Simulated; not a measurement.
**How much do the gradients of Cs2SnH6O12 depend on the method?**

Cell: a measured structure from the Crystallography Open Database (COD) whose atoms were relaxed with PBE, the cell held.

```cif
data_Cs2SnH6O12
_symmetry_space_group_name_H-M 'P-3'
_symmetry_Int_Tables_number 147
_cell_length_a 7.5575
_cell_length_b 7.5575
_cell_length_c 5.1050
_cell_angle_alpha 90.000
_cell_angle_beta 90.000
_cell_angle_gamma 120.000
loop_
_atom_site_label
_atom_site_type_symbol
_atom_site_symmetry_multiplicity
_atom_site_Wyckoff_symbol
_atom_site_fract_x
_atom_site_fract_y
_atom_site_fract_z
Cs Cs 2 d 0.6667 0.3333 0.6118
Sn Sn 1 b 0.0000 0.0000 0.5000
H H 6 g 0.2978 0.0270 0.9995
O10 O 6 g 0.2635 0.1881 0.2705
O16 O 6 g 0.3628 0.0754 0.1785
```

One atom of each set is listed.

First run. All values are calculated (DFT, PBE, plane waves and PAW, scalar-relativistic, 420 eV cutoff, Γ-centred 5×5×6 k-points, Fermi–Dirac smearing 0.05 eV), not measured.

| site | V_zz (10²¹ V/m²) | η |
| --- | --- | --- |
| Cs | 0.74 | 0.00 |
| Sn | -1.04 | 0.00 |
| H | 2.35 | 0.25 |
| O10 | 27.8 | 0.44 |
| O16 | 27.3 | 0.70 |

Second run. The same atoms and settings, except that the functional is r2SCAN and the cutoff is 500 eV.

Task: Given the first result, estimate the second.

Result: 

| site | V_zz | η | change of V_zz |
| --- | --- | --- | --- |
| Cs | 0.78 | 0.00 | +0.04 |
| Sn | -0.73 | 0.00 | +0.31 |
| H | 2.24 | 0.27 | -0.11 |
| O10 | 28.7 | 0.42 | +0.86 |
| O16 | 28.1 | 0.70 | +0.84 |

The largest change of V_zz is on O10, from 27.8 to 28.7. In per cent, |V_zz| changes by +5 on Cs, -30 on Sn, -5 on H, +3 on O (all sites that start above 0.5). Isomer shifts (Sn against SnO₂, from the density at the nucleus and a line fitted to measured compounds for each functional; the lines scatter by about 0.1 mm/s, so smaller changes between functionals mean little): Sn 0.71 → 0.62 mm/s.

Without spin–orbit coupling (the program notes it for Cs and Sn) the gradients can shift by some per cent, and by up to a factor of two, as the program warns. The entry's hydrogen positions were far off; the other atoms hardly move on relaxation.
For the second run: The largest force is 0.4 eV/Å, so the atoms aren't at the calculated equilibrium and relaxing them would move these values. With these PAW files V_zz is typically within 2 to 3 % of all-electron values, but misses above 10 % occur on Sn.

Timing: of two timed runs behind this (inputs of 21 atoms), the shorter needed 80 s of wall time and the longer 2.8 min, on one thread of Arm Neoverse V2. Launch command: `dft run input.yaml --threads 1 --pin off --max-ram 3072MiB --backend cpu --events-out ev --progress --plain --runs-dir out`. The hosts were shared, and the program was a development build.
